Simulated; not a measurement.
# TaSb2 (C2/m): equation of state

The task here is to estimate one member of a computed series from the others.

Program: an electronic-structure code. Level of theory: DFT PBE, scalar-relativistic, plane waves, PAW. These are calculated values, not measurements.

1 further run of the same task is left out (it didn't finish). Runs told in other sessions of the task aren't counted.

### The starting structure

It takes space group C2/m (No. 12, monoclinic). Conventional cell: a = 10.350 Å, b = 3.693 Å, c = 8.384 Å, α = 90.00°, β = 120.51°, γ = 90.00°. Around Sb (site symmetry m) lie 3 Sb at 2.82 to 3.07 Å and 3 Ta at 2.87 to 2.92 Å. Around Sb (site symmetry m) lie 5 Ta at 2.94 to 3.01 Å and 3 Sb at 3.33 to 3.34 Å. Ta (site symmetry m) is surrounded by 8 Sb at 2.87 to 3.01 Å and 1 Ta at 3.11 Å.

Coordinates:

```
Sb Ta
1.0
     5.17475   -1.84667    0.00727
     5.17475    1.84667    0.00727
    -4.26615    0.00000    7.21748
Sb Ta
4 2
Direct
  0.14832 0.14832 0.53478
  0.85168 0.85168 0.46522
  0.40497 0.40497 0.11240
  0.59503 0.59503 0.88760
  0.84968 0.84968 0.81175
  0.15032 0.15032 0.18825
```

This cell comes from an earlier session at PBE: 23.009 Å³/atom at 0.02 GPa, on a 8×8×4 mesh.

Volume factors to run: 0.980, 1.020, 0.960, 1.040, 1.070, 1.100, 0.945.

Set-up of the first run:

The input, input.yaml:

```yaml
crystal:
  lattice:
    - [5.140019698, -1.8342749663, 0.0072231464]
    - [5.140019698, 1.8342749663, 0.0072231464]
    - [-4.2375138102, 0.0, 7.1690401199]
  atoms:
    - { symbol: Sb, position: [0.1483157505, 0.1483157505, 0.534782406] }
    - { symbol: Sb, position: [0.8516842495, 0.8516842495, 0.465217594] }
    - { symbol: Sb, position: [0.4049736697, 0.4049736697, 0.1124003452] }
    - { symbol: Sb, position: [0.5950263303, 0.5950263303, 0.8875996548] }
    - { symbol: Ta, position: [0.8496812762, 0.8496812762, 0.8117452771] }
    - { symbol: Ta, position: [0.1503187238, 0.1503187238, 0.1882547229] }
basis:
  ecutwfc: 420
  ecutrho_ratio: 4
kpoints:
  mp_grid: { grid: [8, 8, 4] }
hamiltonian:
  xc: pbe
scf:
  occupations: { method: gaussian, width: 0.05 }
output:
  forces: true
  stress: true
  eigenvalues: true
relax:
  f_tol: 0.01
  max_steps: 40
  cell: { stress_tol: 0.1, fix: [volume] }
```

Command:

```sh
> dft run input.yaml --threads 4 --pin off --max-ram 7168MiB --backend cpu --events-out ev --progress --plain --runs-dir out
```

Among the steps run: Volume × 0.980; Volume × 1.020; Scaling the volume by 0.960; Scaling the volume by 1.040; Volume × 1.070; Volume × 1.100; At 0.945 of the relaxed volume.

One table of the session follows, with a row left open; its other results are not shown here.

It belongs to the step «The fit». 

| volume (Å³/atom) | energy (meV/atom) | pressure (GPa) |
| --- | --- | --- |
| 21.744 | 24.43 | 6.50 |
| 22.089 | 12.58 | 4.53 |
| 22.549 | 3.05 | 2.15 |
| 23.009 | 0.00 | 0.02 |
| 23.469 | 2.73 | -1.87 |
| 23.930 | ? | ? |
| 24.620 | 30.79 | -5.76 |
| 25.310 | 59.64 | -7.59 |

Estimate the missing values for volume (Å³/atom) = 23.930.

Worked estimate for «energy (meV/atom)». A straight line through the neighbours (23.469, 2.73) and (24.620, 30.79) gives 2.73 + (30.79 − 2.73) × (23.930 − 23.469) / (24.620 − 23.469) = 13.97; a parabola fitted to 4 rows on both sides gives 10.86.

As computed: energy (meV/atom): 10.59; pressure (GPa): -3.56. In «energy (meV/atom)» the line misses by +3.38 and the parabola by +0.27.

Wall times with 6 atoms in the input, where recorded: PBE fixed-volume relaxation (7 runs), 25 to 31 s each; PBE single point, 48 s. They ran on 4 threads of Arm Neoverse V2. Each time covers all that its run computed. The hosts were shared, so the times are rough. The program was a development build.
